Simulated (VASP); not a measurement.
# TaP: equation of state with PBE

TaP:

```xyz
4
Lattice="-1.6625 1.6625 5.7007 1.6625 -1.6625 5.7007 1.6625 1.6625 -5.7007" Properties=species:S:1:pos:R:3 pbc="T T T"
Ta    0.0000    0.0000    8.5463
Ta    1.6625    0.0000    5.6960
P     0.0000    0.0000    1.8974
P     0.0000    1.6625    4.7477
```

The cell is a database's computed one.

```json
{"Program": "VASP 6.6.1", "Task": "equation of state", "Functional": "PBE", "Potentials or basis": "VASP PAW PBE potentials, release 64 (Ta_pv, P)", "Cutoff": "520 eV", "k mesh": "11 × 11 × 11", "Occupations": "fermi-dirac, width 0.05 eV", "Spin": "no spin polarisation"}
```

```json
{
 "Equilibrium volume": "15.90 Å³/atom",
 "Bulk modulus at fixed shape and positions": "207 GPa",
 "Pressure derivative of the bulk modulus": "4.3"
}
```

Energy against volume, from the lowest point:
```
volume (Å³/atom)  energy (meV/atom)
          14.811              53.37
          15.126              25.50
          15.441               8.05
          15.756               0.00
          16.071               0.40
          16.386               8.43
          16.702              23.32
```

All runs of the series together: 39 min on 1 thread of Intel(R) Xeon(R) Platinum 8488C (Sapphire Rapids), on a shared host.

Caveat: the cell was scaled at fixed shape and fractional positions, which overstates the stiffness of a crystal with free parameters, most of all of layers and chains. Spin-orbit coupling is left out, which matters for the levels of Ta.
